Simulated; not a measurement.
The system is YNi2P2.

```
Y Ni P
1.0
    -1.92950    1.92950    4.66600
     1.92950   -1.92950    4.66600
     1.92950    1.92950   -4.66600
Y Ni P
1 2 2
Direct
  0.00000 0.00000 0.00000
  0.25000 0.75000 0.50000
  0.75000 0.25000 0.50000
  0.62500 0.62500 0.00000
  0.37500 0.37500 0.00000
```

Program: an electronic-structure code. Alike in all runs: potentials or basis built-in PAW; cell as given; k mesh 10 × 10 × 10; cutoff (eV) 420.

Order these runs on this cell by their pressure, lowest first.
A. level PBE; spin collinear, ferromagnetic start; smearing gaussian 0.1 eV
B. level RPBE+D3(BJ)+U; spin collinear, ferrimagnetic start; U Ni d U = 7 eV, Y d U = 4.5 eV; smearing fermi-dirac 0.1 eV; hubbard projectors ortho-atomic (the default); double counting fll (the default)
C. level revPBE+U; spin collinear, random start; U Ni d U = 5 eV, Y d U = 5.3 eV; smearing gaussian 0.05 eV; hubbard projectors ortho-atomic (the default); double counting fll (the default)
D. level RPBE; spin collinear, ferromagnetic start; smearing gaussian 0.02 eV

B (-20.4 GPa), A (3.3 GPa), D (6.7 GPa), C (12.5 GPa).

Caveats: the starting moments weren't kept; the PAW data sets come from PBE, with cores solved anew for the run's functional, which leaves a small shift of forces and pressure (some runs); the magnetic or orbital state may not be the lowest (some runs); the U is typed as a test and isn't derived for this compound (some runs); pairwise dispersion overbinds metals, which lowers pressure and volume (some runs).

Cost: 4 timed runs behind this (inputs of 5 atoms) took 20 s to 4 min of wall time each, on 2 threads of Arm Neoverse V2. Among them: RPBE single point, 20 s; PBE single point, 25 s. Launch command: `dft run input.yaml --threads 2 --pin off --max-ram 5632MiB --backend cpu --events-out ev --progress --plain --runs-dir out`. This isn't a like-for-like benchmark. The hosts were shared, and the program was a development build.
